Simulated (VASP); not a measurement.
Set up this calculation in VASP 6.6.1, as the native input.

```yaml
Task: single point
Functional: PBE
Potentials_or_basis: VASP PAW PBE potentials, release 64 (P, O, B)
Cutoff: 520 eV
k_mesh: 9 × 9 × 9
Occupations: gaussian, width 0.011 eV
Spin: no spin polarisation
Further_INCAR_settings: ALGO = Fast; EDIFF = 1e-07; NBANDS = 25
```

The structure of BPO4 lies in POSCAR:

```
BPO4
1.0
   -2.1660000000      2.1660000000      3.3200000000
    2.1660000000     -2.1660000000      3.3200000000
    2.1660000000      2.1660000000     -3.3200000000
P O B
1 4 1
Direct
    0.0000000000      0.0000000000      0.0000000000
    0.0070000000      0.6090000000      0.8780000000
    0.8710000000      0.9930000000      0.6020000000
    0.7310000000      0.1290000000      0.1220000000
    0.3910000000      0.2690000000      0.3980000000
    0.7500000000      0.2500000000      0.5000000000
```

One way to write it, as run:

INCAR

```
SYSTEM = BPO4
PREC = Accurate
ENCUT = 520
EDIFF = 1E-7
ISMEAR = 0
SIGMA = 0.011
LREAL = .FALSE.
LASPH = .TRUE.
NELM = 100
ALGO = Fast
ISIF = 2
LWAVE = .FALSE.
LCHARG = .TRUE.
GGA = PE
LELF = .TRUE.
LVHAR = .TRUE.
NBANDS = 25
```

KPOINTS

```
regular mesh
0
G
  9 9 9
  0 0 0
```

Potentials or basis: VASP PAW PBE potentials, release 64 (P, O, B).

The run is started by

```console
$ cat potpaw_PBE.64/P/POTCAR potpaw_PBE.64/O/POTCAR potpaw_PBE.64/B/POTCAR > POTCAR
$ mpirun -np 1 vasp_std > vasp.out
```

It gave:

```yaml
Pressure: 7.7 GPa
Largest_force: 1.424 eV/Å
Band_gap_on_the_k_mesh: 7.48 eV, indirect (least direct gap 7.68 eV)
```

Caveat: an odd mesh through Γ misses points on the zone boundary, where band edges often lie; forces of over 1 eV/Å show positions far from the minimum, so gaps and moduli don't describe the material at rest.

It took 100 s on 1 thread of Intel(R) Xeon(R) 6975P-C (Granite Rapids), on a shared host, peak memory 0.29 GiB.
